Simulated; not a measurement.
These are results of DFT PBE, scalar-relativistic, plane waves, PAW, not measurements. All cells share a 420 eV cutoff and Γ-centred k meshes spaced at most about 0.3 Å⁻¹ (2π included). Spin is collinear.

Each guess is relaxed in cell and atoms at zero pressure, on a coarse mesh first where it starts far from rest and then on a converged one. The steps can't lower the symmetry of the start, but it can rise. Energies are static (0 K, no zero-point motion).

Two unrelaxed guesses for GdNbO4:

A. (collinear spin from parallel moments)

```
CELL_PARAMETERS angstrom
0.00000 3.42947 3.42947
3.42947 0.00000 3.42947
3.42947 3.42947 0.00000
ATOMIC_POSITIONS crystal
Gd 0.50000 0.50000 0.50000
Nb 0.00000 0.00000 0.00000
O 0.86086 0.86086 0.86086
O 0.86086 0.86086 0.41741
O 0.86086 0.41741 0.86086
O 0.41741 0.86086 0.86086
```

B. (collinear spin from parallel moments)

```
CELL_PARAMETERS angstrom
4.03499 0.00000 0.00000
0.00000 4.03499 0.00000
0.00000 0.00000 5.20938
ATOMIC_POSITIONS crystal
Gd 0.00000 0.00000 0.00000
Nb 0.50000 0.50000 0.50000
O 0.21443 0.21443 0.61226
O 0.78557 0.78557 0.61226
O 0.21443 0.78557 0.38774
O 0.78557 0.21443 0.38774
```

**Question.** Where do they end, and which end is lower?

**Answer.** B ends lower, by 1.11 eV/atom. A: F-43m at 13.4 Å³/atom → F-43m at 18.9 Å³/atom; B: P-42m at 14.1 Å³/atom → P-43m at 17.0 Å³/atom. Counting O atoms around Gd and Nb (those within 1.25 times the shortest such distance or 1.15 times the sum of covalent radii; the shortest distance is added where it is long for a bond), the end of A has Gd 12 from 3.2 Å, Nb 4 and the end of B has Gd 4, Nb 4. End of A. Conventional cell: a = 7.685 Å. Gd has 12 O at 3.16 Å and 6 Nb at 3.84 Å; Nb is surrounded by 4 O at 1.82 Å and 6 Gd at 3.84 Å; O is surrounded by 1 Nb at 1.82 Å, 3 O at 2.46 Å, 3 O at 2.98 Å and 3 Gd at 3.16 Å. End of B. Conventional cell: a = 4.675 Å. Gd is surrounded by 4 O at 2.19 Å; Nb is surrounded by 4 O at 1.86 Å; O is surrounded by 1 Nb at 1.86 Å and 1 Gd at 2.19 Å.

Cells without such a test can be saddle points. Shaken at random and relaxed again, the end of B came back. Neither end is the lowest form computed: that has space group C2/c (No. 15), is reached from a Materials Project cell and lies 236 meV/atom below the better end. The 4f shell of Gd is treated without a Hubbard U, which places its levels poorly. The magnetic state reached may not be the lowest. Some candidate types were left out of the draw beforehand, so a known form may be missing.
